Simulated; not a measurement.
## Li: levels along high-symmetry lines

```
CELL_PARAMETERS angstrom
3.11100 0.00000 0.00000
-1.55550 2.69421 0.00000
0.00000 0.00000 5.09300
ATOMIC_POSITIONS crystal
Li 0.33333 0.66667 0.25000
Li 0.66667 0.33333 0.75000
```

Atoms are numbered in the order listed.

The structure is an experimental refinement, used without relaxation.

Theory: DFT, r2SCAN, all-electron LAPW, scalar-relativistic.

Sampling and basis: a Γ-centred 15×15×8 k mesh, Fermi–Dirac smearing of 0.08 eV, basis error target 0.5 meV/atom, no spin polarisation.

Points in fractions of the reciprocal vectors of this cell: Γ (0, 0, 0), M (0.5, 0, 0), K (0.333, 0.333, 0), A (0, 0, 0.5), L (0.5, 0, 0.5), H (0.333, 0.333, 0.5). The path joins them by straight lines in the order Γ–M–K–Γ–A–L–H–A–L; legs that retrace an earlier one aren't tabulated. Energies are in eV from the Fermi level.

Metal or insulator at this level of theory?

No gap opens: metallic or semimetallic.

Tabulate bands 1 to 5, counted from the lowest band of the run, along the path.


```json
{"k (1/Å)": "0.00", "point": "Γ", "band 1": "-48.20", "band 2": "-48.18", "band 3": "-3.85", "band 4": "0.01", "band 5": "2.92"}
{"k (1/Å)": "0.23", "point": "", "band 1": "-48.20", "band 2": "-48.18", "band 3": "-3.68", "band 4": "0.23", "band 5": "3.00"}
{"k (1/Å)": "0.47", "point": "", "band 1": "-48.19", "band 2": "-48.18", "band 3": "-3.16", "band 4": "0.89", "band 5": "3.19"}
{"k (1/Å)": "0.70", "point": "", "band 1": "-48.19", "band 2": "-48.18", "band 3": "-2.30", "band 4": "1.98", "band 5": "3.22"}
{"k (1/Å)": "0.93", "point": "", "band 1": "-48.18", "band 2": "-48.18", "band 3": "-1.12", "band 4": "2.25", "band 5": "3.48"}
{"k (1/Å)": "1.17", "point": "M", "band 1": "-48.18", "band 2": "-48.18", "band 3": "-0.06", "band 4": "1.06", "band 5": "4.97"}
{"k (1/Å)": "1.30", "point": "", "band 1": "-48.18", "band 2": "-48.18", "band 3": "0.01", "band 4": "1.12", "band 5": "5.04"}
{"k (1/Å)": "1.44", "point": "", "band 1": "-48.18", "band 2": "-48.18", "band 3": "0.21", "band 4": "1.28", "band 5": "5.26"}
{"k (1/Å)": "1.57", "point": "", "band 1": "-48.18", "band 2": "-48.18", "band 3": "0.56", "band 4": "1.56", "band 5": "4.55"}
{"k (1/Å)": "1.70", "point": "", "band 1": "-48.18", "band 2": "-48.18", "band 3": "1.01", "band 4": "1.92", "band 5": "3.29"}
{"k (1/Å)": "1.84", "point": "K", "band 1": "-48.18", "band 2": "-48.18", "band 3": "1.39", "band 4": "2.34", "band 5": "2.34"}
{"k (1/Å)": "2.11", "point": "", "band 1": "-48.18", "band 2": "-48.18", "band 3": "-0.17", "band 4": "3.19", "band 5": "3.51"}
{"k (1/Å)": "2.38", "point": "", "band 1": "-48.18", "band 2": "-48.18", "band 3": "-1.78", "band 4": "2.63", "band 5": "3.50"}
{"k (1/Å)": "2.65", "point": "", "band 1": "-48.19", "band 2": "-48.18", "band 3": "-2.93", "band 4": "1.18", "band 5": "3.29"}
{"k (1/Å)": "2.92", "point": "", "band 1": "-48.20", "band 2": "-48.18", "band 3": "-3.62", "band 4": "0.30", "band 5": "3.02"}
{"k (1/Å)": "3.19", "point": "Γ", "band 1": "-48.20", "band 2": "-48.18", "band 3": "-3.85", "band 4": "0.01", "band 5": "2.92"}
{"k (1/Å)": "3.31", "point": "", "band 1": "-48.20", "band 2": "-48.18", "band 3": "-3.80", "band 4": "-0.28", "band 5": "3.32"}
{"k (1/Å)": "3.43", "point": "", "band 1": "-48.20", "band 2": "-48.18", "band 3": "-3.66", "band 4": "-0.88", "band 5": "4.26"}
{"k (1/Å)": "3.56", "point": "", "band 1": "-48.19", "band 2": "-48.18", "band 3": "-3.42", "band 4": "-1.53", "band 5": "5.46"}
{"k (1/Å)": "3.68", "point": "", "band 1": "-48.19", "band 2": "-48.19", "band 3": "-3.08", "band 4": "-2.13", "band 5": "6.83"}
{"k (1/Å)": "3.80", "point": "A", "band 1": "-48.19", "band 2": "-48.19", "band 3": "-2.65", "band 4": "-2.65", "band 5": "8.33"}
{"k (1/Å)": "4.04", "point": "", "band 1": "-48.19", "band 2": "-48.19", "band 3": "-2.47", "band 4": "-2.47", "band 5": "8.42"}
{"k (1/Å)": "4.27", "point": "", "band 1": "-48.19", "band 2": "-48.19", "band 3": "-1.95", "band 4": "-1.95", "band 5": "8.43"}
{"k (1/Å)": "4.50", "point": "", "band 1": "-48.18", "band 2": "-48.18", "band 3": "-1.09", "band 4": "-1.09", "band 5": "6.81"}
{"k (1/Å)": "4.74", "point": "", "band 1": "-48.18", "band 2": "-48.18", "band 3": "0.01", "band 4": "0.01", "band 5": "4.69"}
{"k (1/Å)": "4.97", "point": "L", "band 1": "-48.18", "band 2": "-48.18", "band 3": "0.76", "band 4": "0.76", "band 5": "3.57"}
{"k (1/Å)": "5.10", "point": "", "band 1": "-48.18", "band 2": "-48.18", "band 3": "0.84", "band 4": "0.84", "band 5": "3.58"}
{"k (1/Å)": "5.24", "point": "", "band 1": "-48.18", "band 2": "-48.18", "band 3": "1.05", "band 4": "1.05", "band 5": "3.60"}
{"k (1/Å)": "5.37", "point": "", "band 1": "-48.18", "band 2": "-48.18", "band 3": "1.41", "band 4": "1.41", "band 5": "3.54"}
{"k (1/Å)": "5.51", "point": "", "band 1": "-48.18", "band 2": "-48.18", "band 3": "1.90", "band 4": "1.90", "band 5": "3.28"}
{"k (1/Å)": "5.64", "point": "H", "band 1": "-48.18", "band 2": "-48.18", "band 3": "2.32", "band 4": "2.32", "band 5": "2.91"}
{"k (1/Å)": "5.91", "point": "", "band 1": "-48.18", "band 2": "-48.18", "band 3": "0.95", "band 4": "0.95", "band 5": "4.39"}
{"k (1/Å)": "6.18", "point": "", "band 1": "-48.18", "band 2": "-48.18", "band 3": "-0.57", "band 4": "-0.57", "band 5": "6.68"}
{"k (1/Å)": "6.45", "point": "", "band 1": "-48.18", "band 2": "-48.18", "band 3": "-1.71", "band 4": "-1.71", "band 5": "8.55"}
{"k (1/Å)": "6.72", "point": "", "band 1": "-48.19", "band 2": "-48.19", "band 3": "-2.41", "band 4": "-2.41", "band 5": "8.44"}
{"k (1/Å)": "6.99", "point": "A", "band 1": "-48.19", "band 2": "-48.19", "band 3": "-2.65", "band 4": "-2.65", "band 5": "8.33"}
```

Cost: the run behind this (2 atoms in its input) needed 3.3 s (wall time) on one thread (processor not recorded). The program was a development build.
